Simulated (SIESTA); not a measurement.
Runs of SIESTA 5.4.2 on TaC. Symmetry: Fm-3m, No. 225, cubic system. The conventional cell has a = 4.446 Å, b = 4.446 Å, c = 4.446 Å, α = 90.00°, β = 90.00°, γ = 90.00°. Ta (site symmetry m-3m) is surrounded by 6 C at 2.22 Å. C (site symmetry m-3m) is surrounded by 6 Ta at 2.22 Å. 

```tsv
task	level	potentials or basis	gap on the mesh (eV)	pressure (GPa)	V0 of scaled cells (Å³/atom)	B0 (GPa)
band structure	BLYP	PseudoDojo 0.4 standard (PBE files), DZP (energy shift 0.003 Ry; two zetas on semicore shells)	none	21.0	-	-
band structure	AM05	PseudoDojo 0.4 standard (PBEsol files), DZP (energy shift 0.003 Ry; two zetas on semicore shells)	none	0.9	-	-
band structure	vdW-DF-cx	PseudoDojo 0.4 standard (PBE files), DZP (energy shift 0.003 Ry; two zetas on semicore shells)	none	4.1	-	-
single point	PBE	PseudoDojo 0.4 standard (PBE files), DZP (energy shift 0.003 Ry; two zetas on semicore shells)	none	10.4	-	-
equation of state	PBE	PseudoDojo 0.4 standard (PBE files), DZP (energy shift 0.003 Ry; two zetas on semicore shells)	-	-	11.33	314
equation of state	LDA	PseudoDojo 0.4 standard (LDA files), DZP (energy shift 0.003 Ry; two zetas on semicore shells)	-	-	(a)	(b)
```

Alike in all rows: no spin polarisation; cell as given; k mesh 10 × 10 × 10; smearing fermi-dirac 0.05 eV; grid cutoff 800 Ry; energy shift 0.003 Ry.

Task: Estimate the missing entries.

Result: (a) 10.83; (b) 351.

Caveats: short orbitals over semicore shells can move pressures by several GPa; the basis of atomic orbitals isn't converged, which shifts pressures, moduli and gaps; the potentials were made for another functional, which shifts forces and pressure (some runs); spin-orbit coupling is left out, which moves the levels of the heavy elements (some runs).

A k mesh can miss the band edges, and the runs leave out spin-orbit coupling on Ta.

A gap of «none» marks a metal or a gap under the smearing width.

Wall times with 2 atoms in the input: PBE single point, 80 s; AM05 band structure, 1.9 min; BLYP band structure, 2.1 min; vdW-DF-cx band structure, 2.4 min; PBE equation of state, 9 min; LDA equation of state, 14 min. They ran on one thread of Arm Neoverse V1 or Intel Xeon Platinum 8259CL (Skylake/Cascade Lake). This isn't a like-for-like benchmark. The hosts were shared with other jobs.
